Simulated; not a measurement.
# Bi2Se3 (R-3m): relaxation of cell and ions

What cell does Bi2Se3 (R-3m) relax to? Wanted for Bi2Se3 (R-3m): a relaxation of cell and ions.

Program: an electronic-structure code, driven from Python. Level of theory: DFT PBE, plane waves, PAW. These are calculated values, not measurements.

### Step 1. The system

The structure is trigonal, space group R-3m (No. 166). The conventional cell has a = 4.143 Å, b = 4.143 Å, c = 28.636 Å, α = 90.00°, β = 90.00°, γ = 120.00°. Bi (site symmetry 3m) has 6 Se at 2.85 to 3.07 Å as nearest neighbours. Se (site symmetry -3m) has 6 Bi at 3.07 Å as nearest neighbours. Around Se (site symmetry 3m) lie 3 Bi at 2.85 Å.

No structure file is read: the coordinates are typed or built in the script.

### Step 2. The code

bi2se3.py reads:

```python
# -*- coding: utf-8 -*-
"""Cell relaxation of Bi2Se3."""

import json

import dft as az
from ase import Atoms
from ase.io import write
import numpy as np

def edges_and_angles(cell):
    cell = np.asarray(cell)
    a, b, c = np.linalg.norm(cell, axis=1)
    cosines = cell[1] @ cell[2] / (b * c), cell[0] @ cell[2] / (a * c), cell[0] @ cell[1] / (a * b)
    return (a, b, c, *np.degrees(np.arccos(cosines)))


def main():
    system = (
        az.Lattice.from_parameters(4.143, 4.143, 28.636, alpha=90, beta=90, gamma=120)
        .space_group(166)
        .atom("Bi", (2 / 3, 1 / 3, 0.734133))
        .atom("Se", (0.0, 0.0, 0.0))
        .atom("Se", (1 / 3, 2 / 3, 0.878367))
        .primitive()
    )

    # every cell quantity that the symmetry leaves free
    job = (
        system.calculation()
        .functional("PBE")
        .basis(34 * az.Ry)
        .kpoints(6)
        .occupations(az.OccupationsMethod.FIXED)
        .relax(force_tolerance=0.005, cell=True)
        .band_table()
    )
    out = job.run(threads=1, pin="off", events_out="bi2se3.ndjson")
    with open("bi2se3.ndjson") as stream:
        events = [json.loads(line) for line in stream]
    steps = [e["data"] for e in events if e["event"] == "relax_step"]
    data = out.report
    print("step   energy (eV)     max comp. (eV/A)   P (GPa)  SCF")
    for s in steps:
        print(f"{s['step']:4d} {s['lagrangian_ev']:15.5f} {s['allowed_force_max_ev_ang']:12.4f} {s['pressure_gpa']:10.3f} {s['n_scf']:5d}")

    first, last = steps[0], steps[-1]
    symbols = [site.symbol for site in out.lattice.sites]
    print(f"energy gained {first['lagrangian_ev'] - last['lagrangian_ev']:.4f} eV in {len(steps) - 1} steps")
    for label, vectors in (("before", first["cell_ang"]), ("after", out.lattice.cell_ang)):
        print(label, "a b c (A) {:.4f} {:.4f} {:.4f}  angles {:.2f} {:.2f} {:.2f}".format(*edges_and_angles(vectors)), f" V = {abs(np.linalg.det(vectors)):.3f} A^3")
    print("final stress xx yy zz (GPa, compression positive):", np.round(np.diag(data["stress_gpa"]), 3) + 0.0)

    relaxed = Atoms(symbols, positions=[site.position_ang for site in out.lattice.sites], cell=out.lattice.cell_ang, pbc=True)
    write("relaxed.vasp", relaxed, format="vasp")

    change = np.array(last["positions_ang"]) @ np.linalg.inv(last["cell_ang"]) - np.array(first["positions_ang"]) @ np.linalg.inv(first["cell_ang"])
    moved = np.linalg.norm(change @ np.array(last["cell_ang"]), axis=1)
    print("displacement within the cell, strain taken out (A):", " ".join(f"{s}:{d:.3f}" for s, d in zip(symbols, moved)))

    energy = data["free_energy_ev"]
    print("F of the Bi2Se3 cell: {:.6f} eV = {:.6f} Ry = {:.6f} Ha".format(energy, energy / 13.605693, energy / 27.211386))
    print("Fermi level {:.4f} eV, {} k-points, {} symmetry operations".format(data["fermi_energy_ev"], data["n_kpoints"], data["n_symmetry_ops"]))

    gap = None if "band_edges_ev" not in data else data["band_edges_ev"][1] - data["band_edges_ev"][0]
    print("gap on the k mesh:", "withheld (metal, or smearing too wide to tell)" if gap is None else f"{gap:.3f} eV")
    print("lowest empty less highest filled band, by band count:", round(data["gap_by_band_count_ev"], 3), "eV")


if __name__ == "__main__":
    main()
```

### Step 3. Running it

The run is started by

```bash
python bi2se3.py
```

Q: Predict the main results. Wanted: free energy; moves of the relaxation; energy gained; last largest force component; relaxed conventional cell; space group at the end.

The runs gave:

| quantity | value |
| --- | --- |
| free energy | -41202.2949 eV (-8240.4590 eV/atom) |
| moves of the relaxation | 7 |
| energy gained (ahead of the last change of basis) | 15.1 meV/atom |
| last largest force component | 0.0005 eV/Å |
| relaxed conventional cell | a = 4.187 Å, b = 4.187 Å, c = 31.264 Å, α = 90.00°, β = 90.00°, γ = 120.00° |
| space group at the end | R-3m |

Against the measured lattice constant a of Bi2Se3, 4.1375 Å (300 K; powder; “Structural and magneto-transport studies of iron intercalated Bi2Se3 single crystals”, 2020, arxiv:2002.03609), the calculated 4.187 Å is off by +1.2 %. 4 values of this kind are on record (4.1265 to 4.1375 Å); this one was drawn at random among those near their median, those with a stated uncertainty first. A measured lattice constant c of Bi2Se3 is 28.701 Å (300 K; powder; “Crystal Growth and Magneto-transport of Bi2Se3 Single crystals”, 2017, arxiv:1701.06280); the calculated 31.264 Å misses it by +8.9 %. So large a difference can come from the functional (as between layers that it hardly binds), but also from another choice of axes, another phase or a misread value. 3 values of this kind are on record (28.6307 to 28.701 Å); this one was drawn at random among those near their median, those with a stated uncertainty first. That is the cell relaxed with PBE, without thermal expansion or zero-point motion. This level has no dispersion term, which layered crystals need along their stacking axis. Over 7 moves the cell grew by 11.5 % in volume, and the space group stayed R-3m. What to keep in mind:
- Spin-orbit coupling, left out here, can change this gap by several tenths of an eV, and inverted bands can meet off the mesh.
- The zero of the levels is a convention of the potentials, so an absolute Fermi energy is no work function.
- Energies along a relaxation are free energies. Rows at an unchanged volume are solved on a plane-wave basis chosen afresh for that cell, so the energy jumps there and such rows are no steps of the walk.
- Edges and angles that the script prints are those of the cell as typed, here a primitive one.

**Sources of the measured values.**

From “Structural and magneto-transport studies of iron intercalated Bi2Se3 single crystals”, 2020, arxiv:2002.03609, for a powder of Bi2Se3 at 300 K: lattice constant a 4.1375 ± 0.0006 Å.

From “Crystal Growth and Magneto-transport of Bi2Se3 Single crystals”, 2017, arxiv:1701.06280, for a powder of Bi2Se3 at 300 K: lattice constant c 28.701 ± 0.0007 Å.

Cost: 3 timed runs behind this (inputs of 5 atoms) needed 2.6 to 3.1 min of wall time each, on one thread of Arm Neoverse V1. Launch command of the longest: `dft run input.yaml --threads 1 --pin off --max-ram 3072MiB --backend cpu --events-out ev --progress --plain --runs-dir out`. The hosts were shared, and the program was a development build.
